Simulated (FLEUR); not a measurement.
# NbB2 (P1) in FLEUR: convergence with Kmax, part 2 of 2

FLEUR MaX-R8.1 (later development tree). The steps go on from the part before.

### 9 With Kmax 5.5

Input file inp.xml:

```xml
<?xml version="1.0" encoding="UTF-8" standalone="no"?>
<fleurInput fleurInputVersion="0.39">
   <comment>
      NbB2                                                                                                
   </comment>
   <calculationSetup>
      <cutoffs Kmax="5.5" Gmax="16.5" GmaxXC="16.5" numbands="0"/>
      <scfLoop itmax="60" minDistance="0.00001" maxIterBroyd="15" imix="Anderson" alpha="0.05" precondParam="0.0" spinf="2.0" sdNocoIR="T"/>
      <coreElectrons ctail="T" frcor="F" kcrel="0" coretail_lmax="0"/>
      <xcFunctional name="vwn" relativisticCorrections="F"/>
      <magnetism jspins="1"/>
      <soc l_soc="F" theta="0.0" phi="0.0" spav="F"/>
      <expertModes spex="0" secvar="F"/>
      <geometryOptimization l_f="T" forcealpha="1.0" forcemix="BFGS" epsdisp="0.0005" epsforce="0.0002"/>
      <ldaU l_linMix="F" mixParam="0.05" spinf="1.0"/>
   </calculationSetup>
   <cell>
      <bzIntegration valenceElectrons="19.0" mode="hist" fermiSmearingEnergy="0.00183747">
         <kPointListSelection listName="default-1"/>
         <!-- k-points included here -->
         <xi:include xmlns:xi="http://www.w3.org/2001/XInclude" href="kpts.xml"> </xi:include>
      </bzIntegration>
      <!-- symmetry operations included here -->
      <xi:include xmlns:xi="http://www.w3.org/2001/XInclude" href="sym.xml"> </xi:include>
      <bulkLattice scale="1.0">
         <bravaisMatrix>
            <row-1>    5.8316948205155992     0.0000000000000000     0.0000000000000000</row-1>
            <row-2>   -2.9158474102577996     5.0503958617247457     0.0000000000000000</row-2>
            <row-3>    0.0000000000000000     0.0000000000000000     6.2474345679275993</row-3>
         </bravaisMatrix>
      </bulkLattice>
   </cell>
   <atomSpecies>
      <species name="Niobium (Nb)" element="Nb" atomicNumber="41">
         <mtSphere radius="2.64" gridPoints="879" logIncrement="0.015"/>
         <atomicCutoffs lmax="10" lnonsphr="10"/>
         <electronConfig flipSpins="F">
            <coreConfig>(1s1/2) (2s1/2) (2p1/2) (2p3/2) (3s1/2) (3p1/2) (3p3/2) (3d3/2) (3d5/2)</coreConfig>
            <valenceConfig>(4s1/2) (4p1/2) (4p3/2) (5s1/2) (4d3/2) (4d5/2)</valenceConfig>
            <stateOccupation state="(5s1/2)" spinUp="0.500000" spinDown="0.500000"/>
            <stateOccupation state="(4d3/2)" spinUp="0.800000" spinDown="0.800000"/>
            <stateOccupation state="(4d5/2)" spinUp="1.200000" spinDown="1.200000"/>
         </electronConfig>
         <energyParameters s="5" p="5" d="4" f="4"/>
         <lo type="SCLO" l="0" n="4" eDeriv="0"/>
         <lo type="SCLO" l="1" n="4" eDeriv="0"/>
         <lo type="SCLO" l="1" n="4" eDeriv="1"/>
         <lo type="SCLO" l="2" n="4" eDeriv="2"/>
         <lo type="SCLO" l="3" n="4" eDeriv="2"/>
      </species>
      <species name="Boron (B)" element="B" atomicNumber="5">
         <mtSphere radius="1.5" gridPoints="499" logIncrement="0.02"/>
         <atomicCutoffs lmax="8" lnonsphr="8"/>
         <electronConfig flipSpins="F">
            <coreConfig>(1s1/2)</coreConfig>
            <valenceConfig>(2s1/2) (2p1/2) (2p3/2)</valenceConfig>
            <stateOccupation state="(2p1/2)" spinUp="0.166667" spinDown="0.166667"/>
            <stateOccupation state="(2p3/2)" spinUp="0.333333" spinDown="0.333333"/>
         </electronConfig>
         <energyParameters s="2" p="2" d="3" f="4"/>
         <lo type="SCLO" l="0" n="2" eDeriv="2"/>
         <lo type="SCLO" l="1" n="2" eDeriv="2"/>
         <lo type="SCLO" l="2" n="3" eDeriv="2"/>
      </species>
   </atomSpecies>
   <atomGroups>
      <atomGroup species="Niobium (Nb)">
         <relPos label="                   1">-.0018930000 -.0058310000 .0104350000</relPos>
         <force calculate="T" relaxXYZ="TTT"/>
      </atomGroup>
      <atomGroup species="Boron (B)">
         <relPos label="                   2">-.3396420000 .3300920000 .4948110000</relPos>
         <force calculate="T" relaxXYZ="TTT"/>
      </atomGroup>
      <atomGroup species="Boron (B)">
         <relPos label="                   3">.3403960000 -.3444740000 -.4819450000</relPos>
         <force calculate="T" relaxXYZ="TTT"/>
      </atomGroup>
   </atomGroups>
   <output dos="F" band="F" slice="F">
      <checks vchk="F" cdinf="F"/>
      <bandDOS minEnergy="-.5*Htr" maxEnergy="0.5*Htr" sigma="0.015" storeEVData="T"/>
      <vacuumDOS vacdos="F" integ="F" star="F" nstars="0" locx1="0.0" locy1="0.0" locx2="0.0" locy2="0.0" nstm="0" tworkf="0.0"/>
      <unfoldingBand unfoldBand="F" supercellX="1" supercellY="1" supercellZ="1"/>
      <plotting iplot="0" polar="F">
         <plot TwoD="T" vec1="  1.0  0.0  0.0" vec2="  0.0  1.0  0.0" vec3="  0.0  0.0  1.0" zero="  0.0  0.0  0.0" file="plot"/>
      </plotting>
      <chargeDensitySlicing numkpt="0" minEigenval="0.0" maxEigenval="0.0" nnne="0" pallst="F"/>
      <specialOutput eonly="F"/>
      <moessbauerParams electricFieldGradient="T" isomerShift="T" coreHyperfine="T" valenceHyperfine="T"/>
      <magneticCircularDichroism mcd="F" energyLo="-10.0" energyUp="0.0"/>
   </output>
  <!-- We include the file relax.xml here to enable relaxations (see documentation) -->
  <xi:include xmlns:xi="http://www.w3.org/2001/XInclude" href="relax.xml"> <xi:fallback/> </xi:include>
</fleurInput>
```

Input file crystal.txt:

```
NbB2
&input cartesian=F /
3.0860000000  0.0000000000  0.0000000000
-1.5430000000  2.6725543961  0.0000000000
0.0000000000  0.0000000000  3.3060000000
1.8897261246
1.0 1.0 1.0

3
41 -0.0018930000  -0.0058310000  0.0104350000
5 0.6603580000  0.3300920000  0.4948110000
5 0.3403960000  0.6555260000  0.5180550000

&kpt div1=4 div2=4 div3=4 gamma=T /
```

Potentials or basis: all-electron, FLAPW.

Launch:

```
$ inpgen -f crystal.txt -profile fastHighL
$ # inp.xml edited to the form shown
$ fleur_MPI
```

What it wrote:

```text
Welcome to FLEUR        (www.flapw.de)
      MaX-Release 8.1          (www.max-centre.eu)

 ========== k-point set info ==========
 Selected k-point list: default-1
 k-point list type: mesh
 4 x 4 x 4
 Number of k points: 36

 ------------Calculation Setup---------------------------
 Number of MPI-tasks      :            1
 Number of PE/node        :            1
 Number of OMP-threads    :            1
 Most efficient MPI parallelization for:
           1           2           3           4           6           9          12          18          36
 Additional eigenvalue parallelization possible
 Number of basis functions:          632
 Approximate size of matrices (H+S) per k-point:         0.012 GB
 --------------------------------------------------------
Nuclear radius smaller than smallest radial mesh point for atom type 2 -- skipping its core isomer shift
Nuclear radius smaller than smallest radial mesh point for atom type 3 -- skipping its core isomer shift
Nuclear radius smaller than smallest radial mesh point for atom type 2 -- skipping its isomer shift
Nuclear radius smaller than smallest radial mesh point for atom type 3 -- skipping its isomer shift
 Iteration:     1   Distance:      25.13040092 me/bohr^3
Nuclear radius smaller than smallest radial mesh point for atom type 2 -- skipping its core isomer shift
Nuclear radius smaller than smallest radial mesh point for atom type 3 -- skipping its core isomer shift
Nuclear radius smaller than smallest radial mesh point for atom type 2 -- skipping its isomer shift
Nuclear radius smaller than smallest radial mesh point for atom type 3 -- skipping its isomer shift
 Iteration:     2   Distance:      21.64974848 me/bohr^3
Nuclear radius smaller than smallest radial mesh point for atom type 2 -- skipping its core isomer shift
Nuclear radius smaller than smallest radial mesh point for atom type 3 -- skipping its core isomer shift
Nuclear radius smaller than smallest radial mesh point for atom type 2 -- skipping its isomer shift
Nuclear radius smaller than smallest radial mesh point for atom type 3 -- skipping its isomer shift
 Iteration:     3   Distance:       8.13037300 me/bohr^3
Nuclear radius smaller than smallest radial mesh point for atom type 2 -- skipping its core isomer shift
Nuclear radius smaller than smallest radial mesh point for atom type 3 -- skipping its core isomer shift
Nuclear radius smaller than smallest radial mesh point for atom type 2 -- skipping its isomer shift
Nuclear radius smaller than smallest radial mesh point for atom type 3 -- skipping its isomer shift
 Iteration:     4   Distance:       7.42029066 me/bohr^3
Nuclear radius smaller than smallest radial mesh point for atom type 2 -- skipping its core isomer shift
Nuclear radius smaller than smallest radial mesh point for atom type 3 -- skipping its core isomer shift
Nuclear radius smaller than smallest radial mesh point for atom type 2 -- skipping its isomer shift
Nuclear radius smaller than smallest radial mesh point for atom type 3 -- skipping its isomer shift
 Iteration:     5   Distance:       1.84694899 me/bohr^3
Nuclear radius smaller than smallest radial mesh point for atom type 2 -- skipping its core isomer shift
Nuclear radius smaller than smallest radial mesh point for atom type 3 -- skipping its core isomer shift
Nuclear radius smaller than smallest radial mesh point for atom type 2 -- skipping its isomer shift
Nuclear radius smaller than smallest radial mesh point for atom type 3 -- skipping its isomer shift
 Iteration:     6   Distance:       1.51476973 me/bohr^3
Nuclear radius smaller than smallest radial mesh point for atom type 2 -- skipping its core isomer shift
Nuclear radius smaller than smallest radial mesh point for atom type 3 -- skipping its core isomer shift
Nuclear radius smaller than smallest radial mesh point for atom type 2 -- skipping its isomer shift
Nuclear radius smaller than smallest radial mesh point for atom type 3 -- skipping its isomer shift
 Iteration:     7   Distance:       0.18255437 me/bohr^3
Nuclear radius smaller than smallest radial mesh point for atom type 2 -- skipping its core isomer shift
Nuclear radius smaller than smallest radial mesh point for atom type 3 -- skipping its core isomer shift
Nuclear radius smaller than smallest radial mesh point for atom type 2 -- skipping its isomer shift
Nuclear radius smaller than smallest radial mesh point for atom type 3 -- skipping its isomer shift
 Iteration:     8   Distance:       0.11803127 me/bohr^3
Nuclear radius smaller than smallest radial mesh point for atom type 2 -- skipping its core isomer shift
Nuclear radius smaller than smallest radial mesh point for atom type 3 -- skipping its core isomer shift
Nuclear radius smaller than smallest radial mesh point for atom type 2 -- skipping its isomer shift
Nuclear radius smaller than smallest radial mesh point for atom type 3 -- skipping its isomer shift
 Iteration:     9   Distance:       0.04440099 me/bohr^3
Nuclear radius smaller than smallest radial mesh point for atom type 2 -- skipping its core isomer shift
Nuclear radius smaller than smallest radial mesh point for atom type 3 -- skipping its core isomer shift
Nuclear radius smaller than smallest radial mesh point for atom type 2 -- skipping its isomer shift
Nuclear radius smaller than smallest radial mesh point for atom type 3 -- skipping its isomer shift
 Iteration:    10   Distance:       0.00955065 me/bohr^3
Nuclear radius smaller than smallest radial mesh point for atom type 2 -- skipping its core isomer shift
Nuclear radius smaller than smallest radial mesh point for atom type 3 -- skipping its core isomer shift
Nuclear radius smaller than smallest radial mesh point for atom type 2 -- skipping its isomer shift
Nuclear radius smaller than smallest radial mesh point for atom type 3 -- skipping its isomer shift
 Iteration:    11   Distance:       0.00961844 me/bohr^3
Nuclear radius smaller than smallest radial mesh point for atom type 2 -- skipping its core isomer shift
Nuclear radius smaller than smallest radial mesh point for atom type 3 -- skipping its core isomer shift
Nuclear radius smaller than smallest radial mesh point for atom type 2 -- skipping its isomer shift
Nuclear radius smaller than smallest radial mesh point for atom type 3 -- skipping its isomer shift
 Iteration:    12   Distance:       0.00162192 me/bohr^3
Nuclear radius smaller than smallest radial mesh point for atom type 2 -- skipping its core isomer shift
Nuclear radius smaller than smallest radial mesh point for atom type 3 -- skipping its core isomer shift
Nuclear radius smaller than smallest radial mesh point for atom type 2 -- skipping its isomer shift
Nuclear radius smaller than smallest radial mesh point for atom type 3 -- skipping its isomer shift
 Iteration:    13   Distance:       0.00122964 me/bohr^3
Nuclear radius smaller than smallest radial mesh point for atom type 2 -- skipping its core isomer shift
Nuclear radius smaller than smallest radial mesh point for atom type 3 -- skipping its core isomer shift
Nuclear radius smaller than smallest radial mesh point for atom type 2 -- skipping its isomer shift
Nuclear radius smaller than smallest radial mesh point for atom type 3 -- skipping its isomer shift
 Iteration:    14   Distance:       0.00031553 me/bohr^3
Nuclear radius smaller than smallest radial mesh point for atom type 2 -- skipping its core isomer shift
Nuclear radius smaller than smallest radial mesh point for atom type 3 -- skipping its core isomer shift
Nuclear radius smaller than smallest radial mesh point for atom type 2 -- skipping its isomer shift
Nuclear radius smaller than smallest radial mesh point for atom type 3 -- skipping its isomer shift
 Iteration:    15   Distance:       0.00007714 me/bohr^3
Nuclear radius smaller than smallest radial mesh point for atom type 2 -- skipping its core isomer shift
Nuclear radius smaller than smallest radial mesh point for atom type 3 -- skipping its core isomer shift
Nuclear radius smaller than smallest radial mesh point for atom type 2 -- skipping its isomer shift
Nuclear radius smaller than smallest radial mesh point for atom type 3 -- skipping its isomer shift
 Iteration:    16   Distance:       0.00007040 me/bohr^3
Nuclear radius smaller than smallest radial mesh point for atom type 2 -- skipping its core isomer shift
Nuclear radius smaller than smallest radial mesh point for atom type 3 -- skipping its core isomer shift
Nuclear radius smaller than smallest radial mesh point for atom type 2 -- skipping its isomer shift
Nuclear radius smaller than smallest radial mesh point for atom type 3 -- skipping its isomer shift
 Iteration:    17   Distance:       0.00002811 me/bohr^3
Nuclear radius smaller than smallest radial mesh point for atom type 2 -- skipping its core isomer shift
Nuclear radius smaller than smallest radial mesh point for atom type 3 -- skipping its core isomer shift
Nuclear radius smaller than smallest radial mesh point for atom type 2 -- skipping its isomer shift
Nuclear radius smaller than smallest radial mesh point for atom type 3 -- skipping its isomer shift
 Iteration:    18   Distance:       0.00000933 me/bohr^3
Nuclear radius smaller than smallest radial mesh point for atom type 2 -- skipping its core isomer shift
Nuclear radius smaller than smallest radial mesh point for atom type 3 -- skipping its core isomer shift
Nuclear radius smaller than smallest radial mesh point for atom type 2 -- skipping its isomer shift
Nuclear radius smaller than smallest radial mesh point for atom type 3 -- skipping its isomer shift
 Reset of history

 ********************************************************************
 Run finished successfully
 Stop message:
   Structural relaxation: new displacements generated
 ********************************************************************
```

Run time: 9 min. Hardware: 1 thread of Arm Neoverse N1, shared host; peak memory 0.21 GiB.

What came out:

* Free energy: -105193.6597 eV
* Largest force: 0.859 eV/Å
* Band gap on the k mesh: none (metal or under the smearing width)
* Valence electrons inside the program's atomic spheres: Nb 11.79; B 1.38 (radii Nb 2.64, B 1.5 bohr)

### 10 The series at a glance

| Kmax | energy less the tightest run, at zero smearing (meV/atom) | largest force (eV/Å) | SCF cycles | CPU time (s) | peak memory (GiB) |
| --- | --- | --- | --- | --- | --- |
| 2.6 | 662.45 | 0.795 | 19 | 270 | 0.21 |
| 3 | 233.51 | 0.797 | 19 | 280 | 0.22 |
| 3.4 | 63.91 | 0.857 | 19 | 280 | 0.22 |
| 3.8 | 21.17 | 0.860 | 19 | 300 | 0.22 |
| 4.2 | 6.33 | 0.860 | 19 | 320 | 0.22 |
| 4.6 | 2.06 | 0.859 | 19 | 360 | 0.22 |
| 5 | 0.59 | 0.859 | 19 | 420 | 0.22 |
| 5.5 | 0.00 | 0.859 | 19 | 540 | 0.21 |

Against the tightest run, the energy stays within 1 meV/atom from 5 on; the largest force stays within 0.005 eV/Å from 3.4 on. The tightest run that finished is the yardstick and may itself not be fully converged.

Caveats: all runs use coarse meshes.
